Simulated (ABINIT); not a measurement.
AlGaN2:

```
CELL_PARAMETERS angstrom
3.14528 0.00000 0.00000
-1.57264 2.72389 0.00000
0.00000 0.00000 5.09689
ATOMIC_POSITIONS crystal
Ga 0.66667 0.33333 0.49717
Al 0.00000 0.00000 0.99926
N 0.00000 0.00000 0.62816
N 0.66667 0.33333 0.11180
```

The cell comes from a database or a generator and needn't be the stable form of this composition.

```yaml
Program: ABINIT 10.8.3 (patched build)
Task: single point
Functional: PBE
Potentials_or_basis: JTH PAW PBE v2.0
Cutoff: 707 eV
k_mesh: 10 × 10 × 5
Occupations: fermi-dirac, width 0.05 eV
Spin: no spin polarisation
```

On this cell: pressure 5.5 GPa; largest force 0.030 eV/Å; band gap on the k mesh 2.87 eV, direct.

The same run follows on a disturbed copy (atoms moved at random, drawn with an rms of 0.05 Å):

```
Ga Al N
1.0
     3.14528    0.00000    0.00000
    -1.57264    2.72389    0.00000
     0.00000    0.00000    5.09689
Ga Al N
1 1 2
Cartesian
  1.5643 0.9079 2.5937
  -0.0288 -0.0203 5.1102
  -0.0204 -0.0180 3.1517
  1.5751 0.9726 0.5964
```

Q: What changes?

A: The energy moves by +35.9 meV/atom; pressure 6.7 GPa; largest force 1.527 eV/Å; band gap on the k mesh 2.81 eV, direct.

Forces on the atoms (eV/Å):
```
Ga  -0.180 -0.238 -1.094
Al   0.311  1.304 -0.113
N    0.179  0.348  1.476
N   -0.311 -1.414 -0.270
```

Stress tensor (GPa, compression positive):
```
 4.86 -1.46  0.00
-1.46 13.21 -1.45
 0.00 -1.45  1.93
```

Cost: of two timed runs behind this (PBE single point; inputs of 4 atoms), the shorter took 72 s of wall time and the longer 5.2 min, on one thread of Intel Xeon Platinum 8488C (Sapphire Rapids). Launch command: `abinit run.abi > log 2>&1`. The hosts were shared with other jobs.
